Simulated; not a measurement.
## Ti₅Ge₃: 73Ge nuclear quadrupole resonance

Cell: a Materials Project structure (computed, not necessarily an observed phase).

```cif
data_Ti5Ge3
_symmetry_space_group_name_H-M 'P6_3/mcm'
_symmetry_Int_Tables_number 193
_cell_length_a 7.5496
_cell_length_b 7.5496
_cell_length_c 5.1989
_cell_angle_alpha 90.000
_cell_angle_beta 90.000
_cell_angle_gamma 120.000
loop_
_atom_site_label
_atom_site_type_symbol
_atom_site_symmetry_multiplicity
_atom_site_Wyckoff_symbol
_atom_site_fract_x
_atom_site_fract_y
_atom_site_fract_z
Ti1 Ti 6 g 0.0000 0.7492 0.7500
Ti4 Ti 4 d 0.3333 0.6667 0.5000
Ge Ge 6 g 0.6107 0.6107 0.7500
```

One atom of each set is listed.

The numbers come from a DFT calculation (PBE, plane waves and PAW, scalar-relativistic, 420 eV cutoff, Γ-centred 5×5×7 k-points, Fermi–Dirac smearing 0.05 eV).

73Ge: I = 9/2, Q = -196.0 mb (year-2017 value). Static lattice, zero field.

Task: The simulated lines lie at 2.98, 4.06, 4.13, 5.74, 7.04 MHz. What are |C_Q|, η and |V_zz| at Ge?

Result: For I = 9/2 and η = 0 the lines are |C_Q|/24 times 1, 2, 3 and 4; η shifts the lowest up most. At large η the states mix, and weaker lines appear at sums of the main ones; lines under 5 % of the strongest are left out. Here |C_Q| = 35.8 MHz, η = 0.68 and |V_zz| = 7.55 × 10²¹ V/m². The calculation gives V_zz positive; the lines don't show the sign. The site has 9 Ti at 2.58–2.80 Å, 2 Ge at 3.09 Å.

With no gap above 0.1 eV, as in a metal, the gradients converge slowly in k; expect changes of a tenth or more on a denser mesh.

Hardware: 1 thread of Intel Xeon Platinum 8259CL CPU @ 2.50GHz (Skylake/Cascade Lake) (x86_64; 32 cores open to the job, memory cap 2.5 GiB, no GPU), a shared host with a load of 0.6 a core. Wall time 59 s, CPU time 59 s, peak memory 0.92 GiB.
